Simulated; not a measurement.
**Compressing TiGe$_{2}$**

Level of theory: DFT PBEsol, scalar-relativistic, plane waves, PAW. Settings: 420 eV cutoff, 10×10×10 k-mesh, Gaussian smearing of 0.10 eV, no spin polarisation.

Starting point, cell and atoms relaxed:

```yaml
crystal:
  lattice:
    - [0.00000, 4.36626, 4.26296]
    - [2.49620, 0.00000, 4.26296]
    - [2.49620, 4.36626, 0.00000]
  atoms:
    - { symbol: Ti, position: [0.00000, 0.00000, 0.00000] }
    - { symbol: Ti, position: [0.25000, 0.25000, 0.25000] }
    - { symbol: Ge, position: [0.66833, 0.66833, 0.33167] }
    - { symbol: Ge, position: [0.33167, 0.33167, 0.66833] }
    - { symbol: Ge, position: [0.58167, 0.58167, 0.91833] }
    - { symbol: Ge, position: [0.91833, 0.91833, 0.58167] }
```

Cell and atoms are relaxed at each pressure within the symmetry of the start, at zero temperature, so transitions that lower the symmetry aren't seen. The k-mesh given is that at zero pressure and may differ at others. a, b and c are the lengths of the cell vectors above.

```
P (GPa) V (Å³/atom) V/V0  a (Å) b (Å) c (Å)
     -2        15.75  1.017  6.134  4.972  5.052
      0        15.49  1.000  6.102  4.940  5.029
      2        15.25  0.985  6.073  4.910  5.009
      5        14.93  0.964  6.032  4.870  4.979
     10        14.46  0.934  5.972  4.812  4.936
```

(1) What bulk modulus and pressure derivative fit these points?

(2) Which cell vector or vectors give way most up to 10 GPa?

## Answers

(1) A third-order Birch–Murnaghan fit gives B0 = 124 GPa and B0' = 4.6.

(2) b: the changes are a -2.1 %, b -2.6 %, c -1.9 %.

Time and hardware: 5 of the runs behind this (inputs of 6 atoms) took 3.3 to 6.5 min of wall time each (median 3.8 min), on one thread of Arm Neoverse V1 or Intel Xeon Platinum 8259CL (Skylake/Cascade Lake). Among them: PBEsol cell relaxation, 6.5 min. Launch command: `dft run input.yaml --threads 1 --pin off --max-ram 2560MiB --backend cpu --events-out ev --progress --plain --runs-dir out`. The hosts were shared, so the times are rough. The program was a development build.
